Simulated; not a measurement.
A crystal relaxed with r2SCAN in a PAW code has space group C2/m (No. 12) and a = 8.811 Å, b = 5.276 Å, c = 5.951 Å, β = 103.1°.

```csv
atom,site,x,y,z
Na,4i,0.6688,0.0000,0.7401
Na,2a,0.0000,0.0000,0.0000
Na,2c,0.0000,0.0000,0.5000
C,4i,0.3362,0.0000,0.7506
Xx,4i,0.2126,0.0000,0.8313
Xx,8j,0.6016,0.2108,0.2913
```

With r2SCAN the valence top lies at A and the conduction bottom at Γ, 4.84 eV higher; the smallest vertical gap, at Γ, is 4.89 eV. With HSE06 the valence top lies at A and the conduction bottom at Γ, 6.01 eV higher; the smallest vertical gap, at Γ, is 6.06 eV. Meshes: r2SCAN 6×6×4, HSE06 4×4×4. r2SCAN's ε∞ is a tensor with principal values 2.0, 2.4, 2.4.

Task: Which element is Xx?
A. Se
B. O
C. Te
D. S

Result: B. Xx is O: a 12-atom cell of Na2CO3 (C2/m) from a materials database. Na has 9 O at 2.53–2.83 Å; Na has 6 O at 2.32–2.33 Å; Na has 6 O at 2.28–2.39 Å; C has 3 O at 1.29 Å; O has 1 C at 1.29 Å and 5 Na at 2.32–2.70 Å; O has 1 C at 1.29 Å and 5 Na at 2.28–2.83 Å.

Calculated for a static, non-magnetic cell.

The meshes of the hybrids are coarse, so their gaps aren't converged to the digits shown.

For a response run the program warns that the ground state's bands aren't all converged, so ε∞ carries an extra error.

Timing: 7 timed runs behind this (inputs of 12 atoms) took 16 s to 3.7 min of wall time each (median 1.9 min), on one NVIDIA H100 GPU, with 2 threads of AMD EPYC 7R13 (Zen 3). For example: r2SCAN single point, 18 s; r2SCAN relaxation, 76 s; HSE06 single point, 3.2 min. This isn't a like-for-like benchmark. The hosts were shared with other jobs. The program was a development build.
